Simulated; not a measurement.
**K2HgO2: the cell at several levels of theory**

An exercise on one series of results from a longer session: the logs are not shown, and one member is left open.

The runs shown are made with an electronic-structure code. PAW datasets, plane waves, zero pressure. The values are computed, spin-unpolarised, and not measurements.

**The system as given**

Space group I4/mmm (No. 139), tetragonal; a = 3.920 Å, c = 13.974 Å in the conventional setting, 21.47 Å³ an atom. Around K lie 5 O at 2.66–2.80 Å; around Hg lie 2 O at 1.95 Å; around O lie 1 Hg at 1.95 Å and 5 K at 2.66–2.80 Å.

Coordinates:

```cif
data_structure
_symmetry_space_group_name_H-M 'I4/mmm'
_symmetry_Int_Tables_number 139
_cell_length_a 3.9200
_cell_length_b 3.9200
_cell_length_c 13.9740
_cell_angle_alpha 90.000
_cell_angle_beta 90.000
_cell_angle_gamma 90.000
_cell_volume 214.73
loop_
_atom_site_label
_atom_site_type_symbol
_atom_site_symmetry_multiplicity
_atom_site_Wyckoff_symbol
_atom_site_fract_x
_atom_site_fract_y
_atom_site_fract_z
_atom_site_occupancy
K1 K 4 e 0.00000 0.00000 0.33020 1
Hg1 Hg 2 a 0.00000 0.00000 0.00000 1
O1 O 4 e 0.00000 0.00000 0.13990 1
```

The first run:

Input file input.yaml:

```yaml
crystal:
  lattice:
    - [-1.96, 1.96, 6.987]
    - [1.96, -1.96, 6.987]
    - [1.96, 1.96, -6.987]
  atoms:
    - { symbol: K, position: [0.3302, 0.3302, 0.0] }
    - { symbol: K, position: [0.6698, 0.6698, 0.0] }
    - { symbol: Hg, position: [0.0, 0.0, 0.0] }
    - { symbol: O, position: [0.1399, 0.1399, 0.0] }
    - { symbol: O, position: [0.8601, 0.8601, 0.0] }
kpoints:
  mp_grid: { grid: [8, 8, 8] }
hamiltonian:
  xc: pbe
scf:
  occupations: { method: fermi_dirac, width: 0.02 }
relax:
  f_tol: 0.005
  cell: {}
```

The run is started by

```bash
> dft run input.yaml --threads 2 --pin off --max-ram 29491MiB --backend cpu --events-out ev --progress --plain --runs-dir out
```

Among the steps run: Relaxation with PBE; Relaxing with r2SCAN; PBEsol: cell and atoms; Relaxing with LDA.

One table of the session follows, with a row left open; its other results are not shown here.

```
 level  a (Å)   c (Å)  volume (Å³/atom)
   PBE  3.995  14.066            22.454
r2SCAN  3.899  13.955            21.218
PBEsol      ?       ?                 ?
   LDA  3.777  13.678            19.514
```

Estimate the missing values for PBEsol.

**Answer.** a (Å): 3.891; c (Å): 13.863; volume (Å³/atom): 20.989. In the column «a (Å)» it lies between LDA (3.777) and r2SCAN (3.899).

In words: From the start to the first minimum the volume moved by +4.6 %. LDA gives the smallest cell and PBE the largest; they differ by 15.1 % in volume, a mean of 4.8 % in length.

Wall times with 5 atoms in the input: PBE relaxation, 31 s; PBEsol relaxation, 47 s; LDA relaxation, 50 s; r2SCAN relaxation, 87 s. They ran on 2 threads (processor not recorded). This isn't a like-for-like benchmark. The program was a development build.
